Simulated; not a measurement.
TaS₂, DFT, LDA, all-electron PAW with datasets made for the crystal, scalar-relativistic, run on 1 thread of Arm Neoverse V1 on a shared host.

Structure from Materials Project entry mp-10014 (possibly hypothetical), not relaxed further. The listed cell was then made from it by scaling, straining or moving an atom.

Command: `dft run input.yaml --threads 1 --pin off --max-ram 6144MiB --backend cpu --events-out ev --progress --plain --runs-dir out`

```yaml
crystal:
  lattice:
    - [1.7188774063, 0.9923943332, 6.328413583]
    - [-1.7188774063, 0.9923943332, 6.328413583]
    - [0.0, -1.9847886664, 6.328413583]
  atoms:
    - { symbol: Ta, position: [0.16674899, 0.16674899, 0.16674899] }
    - { symbol: S, position: [0.58180508, 0.58180508, 0.58180508] }
    - { symbol: S, position: [0.41844593, 0.41844593, 0.41844593] }
kpoints:
  mp_grid: { grid: [13, 13, 13] }
scf:
  occupations: { method: fermi_dirac, width: 0.03 }
hamiltonian:
  xc: lda
  pseudopotentials: { kind: all_electron, datasets: crystal }
output:
  forces: true
  stress: true
  eigenvalues: true
  efg: { contact_densities: true }
```

(1) How large is the problem that the program sets up?

(2) About how long does it take, and how much memory does it use?

(3) And the same cell and mesh by frozen-core PAW, asked for forces, stress, eigenvalues, efg, on the same hardware?

## Answers

(1) 231 irreducible k-points, 1197 plane waves at Γ, 26 bands.

(2) 3.1 min of wall time for 9 SCF iterations, with a peak of 2.1 GiB. Times on shared machines scatter by tens of per cent.

(3) 27 s, peak memory 0.56 GiB.
